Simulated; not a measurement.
Single points with PBE, PAW, spin-restricted, at the geometries given.

Question: Rank them by the largest positive Bader charge, smallest first.
A.
CsTiCl3 (420 eV, 6×6×6 mesh on the cell that ran, as a rule the primitive one, fermi-dirac 0.0716 eV)
Space group P6_3/mmc (No. 194). a = 7.368 Å, b = 7.368 Å, c = 6.118 Å, α = 90.00°, β = 90.00°, γ = 120.00°
```tsv
atom	site	symmetry	x	y	z
Cl	6h	mm2	0.1630	0.3260	0.2500
Ti	2a	-3m.	0.0000	0.0000	0.0000
Cs	2d	-6m2	0.3333	0.6667	0.7500
```
B.
Ta (420 eV, 14×14×14 mesh on the cell that ran, as a rule the primitive one, fermi-dirac 0.1 eV)
```
Ta
1.0
    -1.66755    1.66755    1.66755
     1.66755   -1.66755    1.66755
     1.66755    1.66755   -1.66755
Ta
1
Cartesian
  0.0000 0.0000 0.0000
```
C.
K2OsCl6 (420 eV, 6×6×6 mesh on the cell that ran, as a rule the primitive one, fermi-dirac 0.1 eV)
```
K Os Cl
1.0
     0.00000    4.93363    4.93363
     4.93363    0.00000    4.93363
     4.93363    4.93363    0.00000
K Os Cl
2 1 6
Direct
  0.25000 0.25000 0.25000
  0.75000 0.75000 0.75000
  0.00000 0.00000 0.00000
  0.75700 0.24300 0.24300
  0.24300 0.75700 0.24300
  0.24300 0.75700 0.75700
  0.75700 0.24300 0.75700
  0.24300 0.24300 0.75700
  0.75700 0.75700 0.24300
```

Answer: B (+0.00 e), C (+1.32 e), A (+1.44 e).

Origins: K2OsCl6, a database entry at a rescaled volume; CsTiCl3, a known structure type with other elements, at an estimated volume; Ta, a database entry at a rescaled volume. Caveats for one or more cells: many states at the Fermi level without spin polarisation, so a magnetic state may lie lower; the Fermi level lies in a narrow band between gaps, which spin or distortion may split; correlation that this level lacks may open a gap in such a compound.

Time and hardware: 3 timed runs behind this took 11 to 88 s of wall time each, on one thread (processor not recorded). The program was a development build.
